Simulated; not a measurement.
The system is NiO2.

```xyz
3
Lattice="1.4021 0.8095 6.9743 -1.4021 0.8095 6.9743 0.0000 -1.6190 6.9743" Properties=species:S:1:pos:R:3 pbc="T T T"
Ni    0.0000    0.0000    0.0000
O     0.0000    0.0000    7.9254
O     0.0000    0.0000   12.9975
```

The cell comes from a database or a generator and needn't be the stable form of this composition.

Below is the output of the program for this cell. Logs are shortened: lines on timing, memory, paths and dates and some standing lists are left out, and cuts for length are marked.

```text
Warning: RAYON_NUM_THREADS=2 ignored (pool sized by the plan → 2); use --threads N
Engine: dft, aarch64-unknown-linux-gnu
Pseudopotentials: kind: paw
Pseudopotential: Ni, paw, valence charge 18, recommended cutoff 420 eV (normal), Ni.paw
Pseudopotential: O, paw, valence charge 6, recommended cutoff 420 eV (normal), O.paw
Functional definition: PBE
  parameter kappa = 0.804
  parameter beta = 0.06672455060314922
  exchange = pbe_x(kappa = kappa, mu = beta*pi^2/3)
  correlation = pbe_c(beta = beta)
Crystal: 3 atoms, lattice volume = 47.497 Å³
Basis set: ecut = 420 eV, 941 PW (Γ)
Bands: 20, of which v1, the nominal top of the filled ones, is band 15 counted from 1 (14 counted from 0)
Symmetry: 12 space group operations
Space group: R-3m (ITA 166), of the structure as read, at distance tolerance 3.6e-5 Å
Magnetic group: BNS 166.97 (UNI 1327), of the structure as read, at distance tolerance 3.6e-5 Å
k-points: 146 of 1331
Non-local potential: Ni, projectors of the file, l = 0: 3, l = 1: 2, l = 2: 3, l = 3: 1
Non-local potential: O, projectors of the file, l = 0: 2, l = 1: 2, l = 2: 1
PAW form: soft (Blöchl's): semilocal exchange-correlation on the pseudo side does not see the compensation charge
PAW one-centre angular grid: Ni, 590 points (default); XC on 64 Gauss nodes
PAW one-centre angular grid: O, 110 points (default); XC on 64 Gauss nodes
Initial density: superposition of atomic densities (chi_scale 0.1, normalization cell, long waves kept (reshape's long-wave potential 0.55 eV rms))
Starting moments: Σ|m| = 0.88 μB on 1 of 3 sites
Initial wavefunctions: pseudopotential atomic-orbital guess
Functional: x = pbe(κ = 0.804, μ = 0.2195149727645171), c = pbe(β = 0.06672455060314922)
SCF 1 converged in 18 iterations: F = -6970.318551 eV  dr2 = 3.21e-10
  greatest PAW one-centre occupation: 1.000 electrons in one spin orbital (limit 2), on the Ni atom at site 0 (counted from 0), in its partial waves of l = 0
Bands: 19, of which v1, the nominal top of the filled ones, is band 15 counted from 1 (14 counted from 0)
k-points: 666 of 1331 (irreducible under 1 space group operation, time reversal used)
Initial density: read from a saved state, or passed on in memory by an earlier SCF of this step, an earlier step, the calling program or the single point that the run made first
Stability of the state it starts from, as read at its close in the collinear treatment: not read negative (Ritz values of 1 − χ₀K, real part plus size of imaginary part, from 0.30 to 0.32, by its mixing steps under the symmetry group of the SCF that read it); its run was given moments
[... 30 lines left out ...]
Harris-Foulkes:  -6970.318551 eV  (|F-HF|=4.37e-11)
Internal energy: -6970.318551 eV  (E = F + TS)
E sigma→0 (E₀):  -6970.318551 eV
Fermi energy:    2.308520 eV
--- Per-component energies (eV) ---
  E_band       = -663.838769
  E_kinetic    = 623.607026
  E_local      = -9974.728124  (includes V_loc(G=0)·N_el)
  E_nonlocal   = 723.818841
  E_hartree    = 4423.463749
  E_xc         = -230.748859
  E_vxc        = -295.505849  (∫ρ·V_xc dr)
  E_hubbard    = 1.421488  (on-site DFT+U / exact-exchange correction)
  E_vhub       = -10.022973  (the Hubbard potential's part of the band-sum identity)
  E_paw        = -1935.489320  (= ΣΔE_a)
  E_vpaw       = -577.939610  (= ΣTr[D̂ρ^β])
  E_aug_tail   = 0.004766  (compensation charges beyond the density's cutoff)
  E_ewald      = -601.668119
  E_smearing   = -0.000000  (= −TS)
  E_closure    = 0.000000  (closes the sum)
  Σ components = -6970.318551   (vs F -6970.318551, Δ=0.00e0)
--- Band table (eV; the first three rows and the last of 1332) ---
  k-point 0 ↑: bands = ["-101.7675", "-62.2091", "-62.2091", "-61.9309", "-17.4401", "-15.1676", "-4.0053", "-3.6430", "-3.6430", "-1.0192", "-1.0192", "0.7019", "1.0052", "1.0052", "1.2910", "4.2931", "4.2931", "8.7887", "12.3310"]
  k-point 1 ↑: bands = ["-101.7670", "-62.2133", "-62.2101", "-61.9303", "-17.3309", "-15.1778", "-3.8850", "-3.7194", "-3.5553", "-1.1950", "-1.1605", "0.6178", "0.8726", "1.0587", "1.4404", "4.0220", "4.2362", "9.0710", "12.5310"]
  k-point 2 ↑: bands = ["-101.7659", "-62.2242", "-62.2128", "-61.9288", "-17.0259", "-15.2087", "-3.9032", "-3.5283", "-3.3154", "-1.7690", "-1.4536", "0.2027", "1.0720", "1.1942", "1.4040", "3.4432", "4.1300", "9.8107", "13.1222"]
  k-point 665 ↓: bands = ["-101.7629", "-62.2580", "-62.2210", "-61.9237", "-15.7380", "-15.4876", "-4.9670", "-2.8701", "-2.6186", "-2.1399", "-0.9754", "-0.3189", "-0.3027", "0.1843", "0.5453", "3.6068", "4.1755", "13.4587", "14.8775"]
Occupation matrices written to <dir>
--- Dielectric response (ions clamped): 3 representative field directions + reference, inside a basis on a mesh of 1728 k-points (Σ response iterations 18) ---
  ε∞ (high-frequency dielectric tensor):
        9.212715     0.000000     0.000000
        0.000000     9.212715     0.000000
        0.000000     0.000000     1.785911
  Born effective charges Z* (e; rows j = field, columns β = displacement):
    site 0:
         3.96573    0.00000    0.00000
         0.00000    3.96573    0.00000
         0.00000    0.00000    0.31249
    site 1:
        -1.98286    0.00000   -0.00000
         0.00000   -1.98286   -0.00000
         0.00000   -0.00000   -0.15625
    site 2:
        -1.98286    0.00000   -0.00000
         0.00000   -1.98286   -0.00000
         0.00000   -0.00000   -0.15625
  Z* charge neutrality: 1.143e-3 e pre-enforcement
  solved inside a basis spanned on kpoints, on 12×12×12 k-points, its susceptibility summed on 16×16×16: ε∞ is read to err by 2.6e-2, Z* by 2.1e-2 e (field_mesh: kpoints solves on kpoints); Z* is corrected for what the basis lacks
```

Write the input and the command behind it.

Born charges and dielectric tensor with PBE+U, collinear spin, random start. The files as run (others can give the same):

input.yaml
```yaml
crystal:
  lattice:
    - [1.4021288975, 0.8095194964, 6.9742947559]
    - [-1.4021288975, 0.8095194964, 6.9742947559]
    - [0.0, -1.6190389928, 6.9742947559]
  atoms:
    - { symbol: Ni, position: [0.0, 0.0, 0.0], spin: -0.88 }
    - { symbol: O, position: [0.378789, 0.378789, 0.378789] }
    - { symbol: O, position: [0.621211, 0.621211, 0.621211] }
hamiltonian:
  xc: pbe
  pseudopotentials: { kind: paw }
  hubbard: { sites: [{ species: Ni, l: d, u_eff: 3.0 }], projectors: atomic }
magnetization:
  spin_polarized: true
kpoints:
  mp_grid: { grid: [11, 11, 11] }
scf:
  occupations: { method: gaussian, width: 0.01 }
output:
  eigenvalues: true
dielectric:
  method: response
basis:
  xc_grid: 1
```

Potentials or basis: built-in PAW.
Command:
```console
$ dft run input.yaml --threads 2 --pin off --max-ram 5120MiB --backend cpu --events-out ev --progress --plain --runs-dir out
```

Caveat: the magnetic or orbital state may not be the lowest; odd divisions of the mesh miss points on the zone boundary, where band edges often lie, so the gap on the mesh can be too wide.

The run behind this (3 atoms in its input) took 7.7 min of wall time on 2 threads of Arm Neoverse V2, with a peak memory of 3.7 GiB. The host was shared with other jobs. The program was a development build.
